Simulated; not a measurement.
# ZrC (Fm-3m): settings compared

The runs below take ZrC through relaxation of cell and atoms, with PBEsol+D3(BJ), RPBE+D4.

Program: an electronic-structure code. These are calculated values, not measurements. Logs are shortened: lines on timing, memory, paths and dates and some standing lists are left out, and cuts for length are marked.

### Step 1. The crystal as given

Symmetry: Fm-3m, No. 225, cubic system. Conventional cell: a = 4.730 Å, b = 4.730 Å, c = 4.730 Å, α = 90.00°, β = 90.00°, γ = 90.00°. Zr (site symmetry m-3m) is surrounded by 6 C at 2.37 Å. C (site symmetry m-3m) has 6 Zr at 2.37 Å as nearest neighbours.

### Step 2. Relaxation of cell and atoms, PBEsol+D3(BJ)

input.yaml reads:

```yaml
crystal:
  lattice:
    - [0.0, 2.365, 2.365]
    - [2.365, 0.0, 2.365]
    - [2.365, 2.365, 0.0]
  atoms:
    - { symbol: Zr, position: [0.5, 0.5, 0.5] }
    - { symbol: C, position: [0.0, 0.0, 0.0] }
kpoints:
  mp_grid: { grid: [10, 10, 10] }
scf:
  occupations: { method: fermi_dirac, width: 0.05 }
hamiltonian:
  xc: pbesol
  dispersion: d3bj
  pseudopotentials: { kind: all_electron, lapw: { basis_error: 0.001 } }
output:
  forces: true
  stress: true
relax:
  f_tol: 0.01
  max_steps: 60
  cell: {}
```

Potentials or basis: all-electron LAPW, scalar-relativistic.

Run with:

```
$ dft run input.yaml --threads 1 --pin off --max-ram 3072MiB --backend cpu --events-out ev --progress --plain --runs-dir out
```

Standard output:

```text
Warning: RAYON_NUM_THREADS=1 ignored (pool sized by the plan → 1); use --threads N
The last accepted step is kept in <dir> (removed where the run ends without a failure and the disk answers)
LAPW: plane waves up to 8.388 Å⁻¹, error target 1.0e-3 eV per atom; small_component_spin mean_spin; C in spheres of 1.020 Å, 6 of its electrons in bands, Dirac shells []; Zr in spheres of 1.274 Å, 30 of its electrons in bands, Dirac shells [] (how accurate: hamiltonian.pseudopotentials.lapw.basis_error, Limitations)
Engine: dft, aarch64-unknown-linux-gnu
Pseudopotentials: kind: all_electron
Pseudopotential: Zr, LAPW, valence charge 30, lapw/all_electron/scalar/gaussian/Zr, Koelling and Harmon's equation, gaussian nucleus
Pseudopotential: C, LAPW, valence charge 6, lapw/all_electron/scalar/gaussian/C, Koelling and Harmon's equation, gaussian nucleus
Functional definition: PBEsol
  exchange = pbesol_x
  correlation = pbesol_c
Crystal: 2 atoms, lattice volume = 26.456 Å³
Basis set: ecut = 268.07021753283055 eV, 259 PW (Γ), exchange–correlation at level 2
Bands: 22, of which v1, the nominal top of the filled ones, is band 18 counted from 1 (17 counted from 0)
Symmetry: 48 space group operations
Space group: Fm-3m (ITA 225), of the structure as read, at distance tolerance 3.0e-5 Å
k-points: 47 of 1000
Non-local potential: Zr, projectors of the file, none
Non-local potential: C, projectors of the file, none
Initial density: superposition of atomic densities (chi_scale 0.1, normalization cell, long waves kept (reshape's long-wave potential 0.00 eV rms))
Initial wavefunctions: plane waves of lowest kinetic energy (no species holds an atomic orbital)
Functional: x = pbesol(κ = 0.804, μ = 0.12345679012345678), c = pbesol(β = 0.046)
iter 1 solved again at ethr=1.52e-2 eV; its pass at ethr=1.00e-1 eV (dr2=5.47e0 eV) is discarded
SCF iter   1: F=—  HF=-98908.904789 eV  |F-HF|=—  |Δ(HF+E_count)|=         —  Δρ=1.18e-1  dr2=5.47e0  ethr=1.52e-2  ⟨swp⟩=2.0  Hψ=6713  notcnv=0
preconditioner: auto → none  [insulator: Δε(μ)=0.325 eV  Ē_g=18.157 eV  σ=0.050 eV  W_gap=0.61  n_scr=14 (ndim 8)  ℏωp=27.0 eV  f_vac=0.000  D(μ)=0.16/eV (n_scr^D=0)  ε∞_Penn≈3.2]
SCF iter   2: F=—  HF=-98908.405184 eV  |F-HF|=—  |Δ(HF+E_count)|=   5.00e-1  Δρ=8.76e-2  dr2=2.81e0  ethr=1.52e-2  ⟨swp⟩=2.9  Hψ=3034  notcnv=0
iter 3 solved again at ethr=6.77e-5 eV; its pass at ethr=7.81e-3 eV (dr2=2.44e-2 eV) is discarded
SCF iter   3: F=—  HF=-98907.151154 eV  |F-HF|=—  |Δ(HF+E_count)|=    1.25e0  Δρ=1.09e-2  dr2=2.46e-2  ethr=6.77e-5  ⟨swp⟩=2.1  Hψ=5191  notcnv=0
SCF iter   4: F=—  HF=-98907.144900 eV  |F-HF|=—  |Δ(HF+E_count)|=         —  Δρ=3.02e-3  dr2=2.94e-3  ethr=6.77e-5  ⟨swp⟩=2.1  Hψ=3342  notcnv=0
the basis was enlarged: its passes take 167.7 KiB over the memory plan, 1 of 1 planned eigensolver slots
SCF iter   5: F=—  HF=-98907.143359 eV  |F-HF|=—  |Δ(HF+E_count)|=   1.54e-3  Δρ=1.53e-3  dr2=5.19e-4  ethr=8.18e-6  ⟨swp⟩=2.1  Hψ=3187  notcnv=0
SCF iter   6: F=—  HF=-98907.142416 eV  |F-HF|=—  |Δ(HF+E_count)|=   9.43e-4  Δρ=2.32e-4  dr2=1.42e-5  ethr=1.44e-6  ⟨swp⟩=2.7  Hψ=3239  notcnv=0
SCF iter   7: F=—  HF=-98907.142393 eV  |F-HF|=—  |Δ(HF+E_count)|=   2.37e-5  Δρ=6.43e-5  dr2=1.07e-6  ethr=3.93e-8  ⟨swp⟩=2.2  Hψ=3192  notcnv=0
SCF iter   8: F=-98907.142391 eV  HF=-98907.142391 eV  |F-HF|=2.52e-9  |Δ(HF+E_count)|=   1.42e-6  Δρ=2.45e-6  dr2=1.26e-9  ethr=2.96e-9  ⟨swp⟩=2.5  Hψ=3220  notcnv=0
SCF 1 converged in 8 iterations: F = -98907.142391 eV  dr2 = 1.26e-9
relax step   1: F+E_penalty+E_count = -98907.14239119 eV  Δ(F+E_penalty+E_count) = +0.000e0 eV  max|allowed force component| = 5.239e-31 eV/Å  Δτ_max = 0.0000 Å  P = -13.268 GPa  Ω = 26.456 Å³  (8 SCF iters, accepted)
Crystal: 2 atoms, lattice volume = 23.451 Å³
Basis set: ecut = 290.51026898287165 eV, 259 PW (Γ), exchange–correlation at level 2
Initial density: handed on by an earlier stage of this run
Initial wavefunctions: those handed on with the density
iter 1 solved again at ethr=6.46e-6 eV; its pass at ethr=1.00e-1 eV (dr2=2.33e-3 eV) is discarded
SCF iter   1: F=—  HF=-98907.143184 eV  |F-HF|=—  |Δ(HF+E_count)|=         —  Δρ=4.12e-3  dr2=2.82e-3  ethr=6.46e-6  ⟨swp⟩=4.0  Hψ=5425  notcnv=0
preconditioner: auto → Kerker (q_TF=auto, 2.930 Å⁻¹)  [metal: Δε(μ)=0.042 eV  Ē_g=18.441 eV  σ=0.050 eV  W_gap=0.21  n_scr=14 (ndim 8)  ℏωp=28.7 eV  f_vac=0.000  D(μ)=0.29/eV (n_scr^D=0)]
SCF iter   2: F=—  HF=-98907.139430 eV  |F-HF|=—  |Δ(HF+E_count)|=   3.75e-3  Δρ=2.07e-3  dr2=8.44e-4  ethr=6.46e-6  ⟨swp⟩=2.6  Hψ=3190  notcnv=0
SCF iter   3: F=—  HF=-98907.138872 eV  |F-HF|=—  |Δ(HF+E_count)|=   5.58e-4  Δρ=9.36e-4  dr2=2.01e-4  ethr=2.35e-6  ⟨swp⟩=2.0  Hψ=3089  notcnv=0
SCF iter   4: F=—  HF=-98907.138852 eV  |F-HF|=—  |Δ(HF+E_count)|=   1.99e-5  Δρ=4.79e-4  dr2=6.75e-5  ethr=5.59e-7  ⟨swp⟩=2.1  Hψ=3104  notcnv=0
iter 5 solved again at ethr=1.06e-8 eV; its pass at ethr=1.88e-7 eV (dr2=3.82e-6 eV) is discarded
SCF iter   5: F=—  HF=-98907.138850 eV  |F-HF|=—  |Δ(HF+E_count)|=   1.64e-6  Δρ=1.29e-4  dr2=3.81e-6  ethr=1.06e-8  ⟨swp⟩=2.0  Hψ=5211  notcnv=0
SCF iter   6: F=—  HF=-98907.138848 eV  |F-HF|=—  |Δ(HF+E_count)|=   2.14e-6  Δρ=4.63e-5  dr2=3.08e-7  ethr=1.06e-8  ⟨swp⟩=2.4  Hψ=3151  notcnv=0
SCF iter   7: F=-98907.138848 eV  HF=-98907.138848 eV  |F-HF|=1.08e-8  |Δ(HF+E_count)|=   6.02e-9  Δρ=1.42e-5  dr2=3.54e-8  ethr=8.55e-10  ⟨swp⟩=2.0  Hψ=3092  notcnv=0
SCF 2 converged in 7 iterations: F = -98907.138848 eV  dr2 = 3.54e-8
relax step   2: F+E_penalty+E_count = -98907.13884823 eV  Δ(F+E_penalty+E_count) = +3.543e-3 eV  max|allowed force component| = 5.958e-31 eV/Å  Δτ_max = 0.0000 Å  P = +16.648 GPa  Ω = 23.451 Å³  (7 SCF iters, rejected (line search))
Crystal: 2 atoms, lattice volume = 25.033 Å³
Basis set: ecut = 278.1337439800787 eV, 259 PW (Γ), exchange–correlation at level 2
iter 1 solved again at ethr=2.33e-6 eV; its pass at ethr=1.00e-1 eV (dr2=8.39e-4 eV) is discarded
SCF iter   1: F=—  HF=-98907.210995 eV  |F-HF|=—  |Δ(HF+E_count)|=         —  Δρ=2.15e-3  dr2=8.46e-4  ethr=2.33e-6  ⟨swp⟩=3.3  Hψ=5454  notcnv=0
preconditioner: auto → none  [insulator: Δε(μ)=0.124 eV  Ē_g=18.116 eV  σ=0.050 eV  W_gap=0.55  n_scr=14 (ndim 8)  ℏωp=27.8 eV  f_vac=0.000  D(μ)=0.29/eV (n_scr^D=0)  ε∞_Penn≈3.3]
SCF iter   2: F=—  HF=-98907.209860 eV  |F-HF|=—  |Δ(HF+E_count)|=   1.14e-3  Δρ=8.33e-4  dr2=1.81e-4  ethr=2.33e-6  ⟨swp⟩=2.9  Hψ=3250  notcnv=0
SCF iter   3: F=—  HF=-98907.209808 eV  |F-HF|=—  |Δ(HF+E_count)|=   5.20e-5  Δρ=5.90e-4  dr2=9.85e-5  ethr=5.03e-7  ⟨swp⟩=2.4  Hψ=3185  notcnv=0
iter 4 solved again at ethr=8.43e-9 eV; its pass at ethr=2.74e-7 eV (dr2=3.04e-6 eV) is discarded
SCF iter   4: F=—  HF=-98907.209762 eV  |F-HF|=—  |Δ(HF+E_count)|=   4.59e-5  Δρ=1.27e-4  dr2=3.05e-6  ethr=8.43e-9  ⟨swp⟩=2.0  Hψ=5297  notcnv=0
SCF iter   5: F=-98907.209761 eV  HF=-98907.209761 eV  |F-HF|=8.88e-10  |Δ(HF+E_count)|=   1.18e-6  Δρ=2.06e-5  dr2=4.25e-8  ethr=8.43e-9  ⟨swp⟩=2.1  Hψ=3155  notcnv=0
SCF 3 converged in 5 iterations: F = -98907.209761 eV  dr2 = 4.25e-8
relax step   3: F+E_penalty+E_count = -98907.20976060 eV  Δ(F+E_penalty+E_count) = -6.737e-2 eV  max|allowed force component| = 2.630e-31 eV/Å  Δτ_max = 0.0000 Å  P = -1.335 GPa  Ω = 25.033 Å³  (5 SCF iters, accepted)
Crystal: 2 atoms, lattice volume = 24.883 Å³
Basis set: ecut = 279.2482514849712 eV, 259 PW (Γ), exchange–correlation at level 2
iter 1 solved again at ethr=9.90e-9 eV; its pass at ethr=1.00e-1 eV (dr2=3.56e-6 eV) is discarded
SCF iter   1: F=—  HF=-98907.210338 eV  |F-HF|=—  |Δ(HF+E_count)|=         —  Δρ=1.87e-4  dr2=6.92e-6  ethr=9.90e-9  ⟨swp⟩=4.9  Hψ=5632  notcnv=0
preconditioner: auto → none  [insulator: Δε(μ)=0.120 eV  Ē_g=18.151 eV  σ=0.050 eV  W_gap=0.54  n_scr=14 (ndim 8)  ℏωp=27.9 eV  f_vac=0.000  D(μ)=0.28/eV (n_scr^D=0)  ε∞_Penn≈3.4]
SCF iter   2: F=—  HF=-98907.210327 eV  |F-HF|=—  |Δ(HF+E_count)|=   1.11e-5  Δρ=6.67e-5  dr2=1.22e-6  ethr=9.90e-9  ⟨swp⟩=3.0  Hψ=3279  notcnv=0
SCF iter   3: F=—  HF=-98907.210327 eV  |F-HF|=—  |Δ(HF+E_count)|=   4.93e-7  Δρ=4.98e-5  dr2=7.43e-7  ethr=3.40e-9  ⟨swp⟩=2.4  Hψ=3186  notcnv=0
iter 4 solved again at ethr=5.42e-11 eV; its pass at ethr=2.06e-9 eV (dr2=1.95e-8 eV) is discarded
SCF iter   4: F=-98907.210326 eV  HF=-98907.210326 eV  |F-HF|=1.14e-8  |Δ(HF+E_count)|=   3.48e-7  Δρ=9.56e-6  dr2=1.96e-8  ethr=5.42e-11  ⟨swp⟩=2.0  Hψ=5297  notcnv=0
SCF 4 converged in 4 iterations: F = -98907.210326 eV  dr2 = 1.96e-8
relax step   4: F+E_penalty+E_count = -98907.21032622 eV  Δ(F+E_penalty+E_count) = -5.656e-4 eV  max|allowed force component| = 3.985e-31 eV/Å  Δτ_max = 0.0000 Å  P = +0.132 GPa  Ω = 24.883 Å³  (4 SCF iters, accepted)
Crystal: 2 atoms, lattice volume = 24.897 Å³
Basis set: ecut = 279.1480414519185 eV, 259 PW (Γ), exchange–correlation at level 2
iter 1 solved again at ethr=1.21e-10 eV; its pass at ethr=1.00e-1 eV (dr2=4.37e-8 eV) is discarded
SCF iter   1: F=—  HF=-98907.210333 eV  |F-HF|=—  |Δ(HF+E_count)|=         —  Δρ=1.68e-5  dr2=7.42e-8  ethr=1.21e-10  ⟨swp⟩=4.8  Hψ=5585  notcnv=0
preconditioner: auto → none  [insulator: Δε(μ)=0.120 eV  Ē_g=18.148 eV  σ=0.050 eV  W_gap=0.54  n_scr=14 (ndim 8)  ℏωp=27.8 eV  f_vac=0.000  D(μ)=0.28/eV (n_scr^D=0)  ε∞_Penn≈3.4]
SCF iter   2: F=-98907.210332 eV  HF=-98907.210332 eV  |F-HF|=2.43e-8  |Δ(HF+E_count)|=   8.58e-7  Δρ=6.29e-6  dr2=1.39e-8  ethr=1.21e-10  ⟨swp⟩=3.0  Hψ=3285  notcnv=0
SCF 5 converged in 2 iterations: F = -98907.210332 eV  dr2 = 1.39e-8
relax step   5: F+E_penalty+E_count = -98907.21033165 eV  Δ(F+E_penalty+E_count) = -5.426e-6 eV  max|allowed force component| = 7.560e-31 eV/Å  Δτ_max = 0.0000 Å  P = -0.002 GPa  Ω = 24.897 Å³  (2 SCF iters, accepted)
iter 1 solved again at ethr=3.85e-11 eV; its pass at ethr=1.00e-1 eV (dr2=1.39e-8 eV) is discarded
SCF iter   1: F=—  HF=-98907.210332 eV  |F-HF|=—  |Δ(HF+E_count)|=         —  Δρ=6.29e-6  dr2=1.39e-8  ethr=3.85e-11  ⟨swp⟩=3.0  Hψ=5004  notcnv=0
SCF iter   2: F=-98907.210331 eV  HF=-98907.210331 eV  |F-HF|=1.12e-8  |Δ(HF+E_count)|=   7.74e-7  Δρ=5.03e-6  dr2=8.44e-9  ethr=3.85e-11  ⟨swp⟩=3.1  Hψ=3321  notcnv=0
SCF 6 converged in 2 iterations: F = -98907.210331 eV  dr2 = 8.44e-9
relax step   6: F+E_penalty+E_count = -98907.21033092 eV  Δ(F+E_penalty+E_count) = +7.246e-7 eV  max|allowed force component| = 6.409e-31 eV/Å  Δτ_max = 0.0000 Å  P = -0.001 GPa  Ω = 24.897 Å³  stress off target by 6.55e-4 GPa  SCF on the basis re-selected at this cell (its energy is not comparable with the rows above)  (2 SCF iters)
basis re-selected at this cell: Δ(F+E_penalty+E_count) = +7.246e-7 eV, ΔP = +0.002 GPa vs the last step (what re-selecting the basis moved, after the strain that the cell walked since its last selection, with what the two solves' SCF thresholds leave and, on support functions, any second-order correction that the steps lacked; it is no measure of the basis error at this ecutwfc). This SCF's stress stands 6.55e-4 GPa from its target on what of the cell is left free (relax.cell.stress_tol is 5.00e-2 GPa) and its largest allowed force component is 6.41e-31 eV/Å (relax.f_tol is 1.00e-2 eV/Å): within both
SCF converged after 2 iterations
Free energy (F): -98907.210331 eV
Harris-Foulkes:  -98907.210331 eV  (|F-HF|=1.12e-8)
Internal energy: -98907.207881 eV  (E = F + TS)
E sigma→0 (E₀):  -98907.209106 eV
Entropy (-TS):   -0.002450 eV (-1.225 meV/atom)
Fermi energy:    17.196696 eV
--- Per-component energies (eV) ---
  E_band       = -4524.585343
  E_kinetic    = 102116.690943
  E_xc         = -3199.039342
  E_electrostatic = -197824.032741  (all electrons and nuclei)
  E_disp       = -0.826741  (pairwise vdW)
  E_smearing   = -0.002450  (= −TS)
  E_closure    = 0.000000  (closes the sum)
  E_atoms      = -98887.051451  (free atoms, spherical and without spin; not in F)
  Σ components = -98907.210331   (vs F -98907.210331, Δ=0.00e0)
  Basis errors (estimates in eV, not in F): energy 3.5e-4 per atom: plane waves 3.3e-4 (1.9e-4 summed), levels above the bands 2.1e-28, relativity 9.9e-9, radial functions 2.9e-5, core shells 1.1e-12; eigenvalues (radial functions only) 2.7e-6; not estimated: angular momenta, meshes, grids; target (lapw.basis_error) 1.0e-3; muffin-tin radii C 1.000 Å, Zr 1.248 Å
--- Forces (eV/Å), atoms counted from 1 ---
  atom   1  Zr    -0.00000000    -0.00000000     0.00000000
  atom   2  C     -0.00000000     0.00000000    -0.00000000
  max |Σ_I F_I| component: 9.53e-31 eV/Å
--- Stress (GPa, compression-positive) ---
       -0.000655      -0.000000      -0.000000
       -0.000000      -0.000655      -0.000000
       -0.000000      -0.000000      -0.000655
  P = ⅓ Tr σ = -0.0007 GPa (-0.007 kbar)
--- Relaxed structure (5 steps of the walk, 4 accepted, 1 SCFs on fresh bases) ---
  F+E_penalty+E_count = -98907.21033092 eV   max|allowed force component| = 6.409e-31 eV/Å   (the final SCF, on the basis selected at the relaxed cell)
  cell:  # Å, volume = 24.8969 Å³
    - [-5.819870243822931e-34, 2.317598151988667, 2.317598151988667]
    - [2.317598151988667, -1.3892850308441882e-33, 2.317598151988667]
    - [2.317598151988667, 2.317598151988667, -2.0301872943568363e-33]
  atoms:
    - { symbol: Zr, position: [0.5, 0.5, 0.5] }
    - { symbol: C, position: [2.4712243126433828e-49, -2.4712243126433828e-49, -3.3150570047655138e-49] }
```

Wall time 25 s (1 thread of Arm Neoverse V1, shared host); peak memory 0.29 GiB.

Results:

| Item | Value |
| --- | --- |
| Free energy | -98907.2103 eV |
| Relaxed volume | 12.45 Å³/atom |
| Relaxed cell | a = 3.278 Å, b = 3.278 Å, c = 3.278 Å, α = 60.00°, β = 60.00°, γ = 60.00° |
| Space group after relaxing (to 0.05 Å) | Fm-3m (No. 225) |
| Energy gained by relaxing | 34.0 meV/atom |
| Ionic steps | 5 |
| Pressure after relaxing | 0.0 GPa |

The path:
```
step  energy change (eV)  largest force (eV/Å)  volume (Å³)
   1              0.0000                0.0000        26.46
   2             -0.0674                0.0000        25.03
   3             -0.0679                0.0000        24.88
   4             -0.0679                0.0000        24.90
   5             -0.0679                0.0000        24.90
```

Final structure:
```
Zr C
1.0
     0.00000    2.31760    2.31760
     2.31760    0.00000    2.31760
     2.31760    2.31760    0.00000
Zr C
1 1
Direct
  0.50000 0.50000 0.50000
  0.00000 0.00000 0.00000
```

(Part 1 of 2 ends here.)
